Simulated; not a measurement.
SiO₂: a faulty run and its cure

Intended: SiO₂, PBE, plane waves and PAW. The input:

```yaml
crystal:
  lattice:
    - [-2.37405, 2.37405, 3.744]
    - [2.37405, -2.37405, 3.744]
    - [2.37405, 2.37405, -3.744]
  atoms:
    - { symbol: Si, position: [0.0631983414, -0.0280787567, 0.0075990068] }
    - { symbol: Si, position: [0.7884318319, 0.2446799056, 0.4990324097] }
    - { symbol: O, position: [1.0096355133, 0.6121395703, 0.8803777446] }
    - { symbol: O, position: [0.3663230603, 0.2477933503, 0.3383947762] }
    - { symbol: O, position: [0.7372208091, 0.0926166805, 0.1383262668] }
    - { symbol: O, position: [0.9022219479, 0.0405006605, 0.7109561984] }
basis:
  ecutwfc: 420
kpoints:
  mp_grid: { grid: [6, 6, 6] }
hamiltonian:
  xc: pbe
scf:
  occupations: { method: gaussian, width: 0.02 }
output:
  forces: true
  stress: true
  eigenvalues: true
relax:
  adjacent_minimum: "off"
  f_tol: 0.005
  max_steps: 3
  cell: { stress_tol: 0.05 }
```

Command:

```bash
dft run input.yaml --threads 1 --pin off --max-ram 2560MiB --backend cpu --events-out ev --progress --plain --runs-dir out
```

The program printed (HF is the Harris–Foulkes energy, dr2 the density residual in eV):

```text
Space group: P1 (ITA 1), of the structure as read, at distance tolerance 4.4e-5 Å
k-points: 112 of 216 (time reversal used)
Initial density: superposition of atomic densities, corrected by the library's trained network
SCF iter   1: HF=-3544.010273 eV  Δρ=2.42e-3  dr2=2.12e-3
SCF iter   2: HF=-3544.013392 eV  Δρ=1.35e-3  dr2=6.05e-4
SCF iter   3: HF=-3544.013902 eV  Δρ=6.28e-4  dr2=1.78e-4
SCF iter   4: HF=-3544.014050 eV  Δρ=1.29e-4  dr2=8.69e-6
   ...
SCF 1 converged in 7 iterations: F = -3544.014019 eV  dr2 = 9.89e-9
relax step   1: F+E_penalty+E_count = -3544.01401947 eV  Δ(F+E_penalty+E_count) = +0.000e0 eV  max|allowed force component| = 1.205e1 eV/Å  Δτ_max = 0.0000 Å  P = +27.058 GPa  Ω = 84.406 Å³  (7 SCF iters, dr2 threshold 1.00e-7 eV, accepted)
Crystal: 6 atoms, lattice volume = 88.253 Å³
Basis set: ecut = 420 eV, 1721 PW (Γ), exchange–correlation on 72×72×72 points (8 copies of the dense FFT grid, shifted against one another)
Initial density: handed on by an earlier stage of this run
SCF 2 converged in 8 iterations: F = -3546.161033 eV  dr2 = 7.75e-8
relax step   2: F+E_penalty+E_count = -3546.16103320 eV  Δ(F+E_penalty+E_count) = -2.147e0 eV  max|allowed force component| = 6.130e0 eV/Å  Δτ_max = 0.0747 Å  P = +10.201 GPa  Ω = 88.253 Å³  energy of the carried Pulay correction = -1.256e-2 eV  (8 SCF iters, dr2 threshold 6.00e-7 eV, accepted)
Crystal: 6 atoms, lattice volume = 90.958 Å³
Basis set: ecut = 420 eV, 1789 PW (Γ), exchange–correlation on 72×72×72 points (8 copies of the dense FFT grid, shifted against one another)
SCF iter   9: HF=-3547.904692 eV  Δρ=2.16e-6  dr2=2.22e-9
SCF iter  10: HF=-3547.904692 eV  Δρ=8.64e-7  dr2=3.71e-10
SCF iter  11: F=-3547.904692 eV  HF=-3547.904692 eV  Δρ=3.19e-7  dr2=2.76e-11
SCF 3 converged in 11 iterations: F = -3547.904692 eV  dr2 = 2.76e-11
relax step   3: F+E_penalty+E_count = -3547.90469199 eV  Δ(F+E_penalty+E_count) = -1.744e0 eV  max|allowed force component| = 1.941e0 eV/Å  Δτ_max = 0.2000 Å  P = +4.020 GPa  Ω = 90.958 Å³  energy of the carried Pulay correction = -2.107e-2 eV  (11 SCF iters, accepted)
Step failed. What follows is not a result of the run: it is the report of the last solve that finished, which converged after 11 SCF iterations.
Free energy (F): -3547.904692 eV
E sigma→0 (E₀):  -3547.904692 eV
Fermi energy:    3.697516 eV
--- Forces (eV/Å), atoms counted from 1 ---
  atom   1  Si     1.09949994    -0.72546585    -0.90670964
  atom   2  Si     1.62383162     0.13313913    -1.94086246
  atom   3  O     -0.55124754     0.36607949     0.57314559
  atom   4  O     -0.02536086     1.25746593     0.55567685
  atom   5  O     -1.18485938     0.02859707     1.13108005
  atom   6  O     -0.96186841    -1.05981246     0.58767577
--- Stress (GPa, compression-positive) ---
        4.119118       2.072604       0.236300
        2.072611       3.411060      -0.187100
        0.236304      -0.187104       3.042456
  P = ⅓ Tr σ = 3.5242 GPa (35.242 kbar)
```

Task: What is the cause?
A. A key that the program doesn't know
B. Starting moments without spin polarisation
C. Too few SCF iterations allowed
D. A relaxation cut at too few steps
E. Starting moments far too small

Result: D. Forces or stress still stood over their tolerances at the last step allowed. The cure is more steps.

Fix:

```diff
 relax:
-  max_steps: 3
+  max_steps: 100
```

With the mended input the run converges and gives a pressure of 0.00 GPa, a largest force of 0.001 eV/Å.

Time of the mended run: 6.3 min on 1 thread of Arm Neoverse V2, on a shared host, peak memory 0.45 GiB.

This form isn't the usual stable structure of the compound.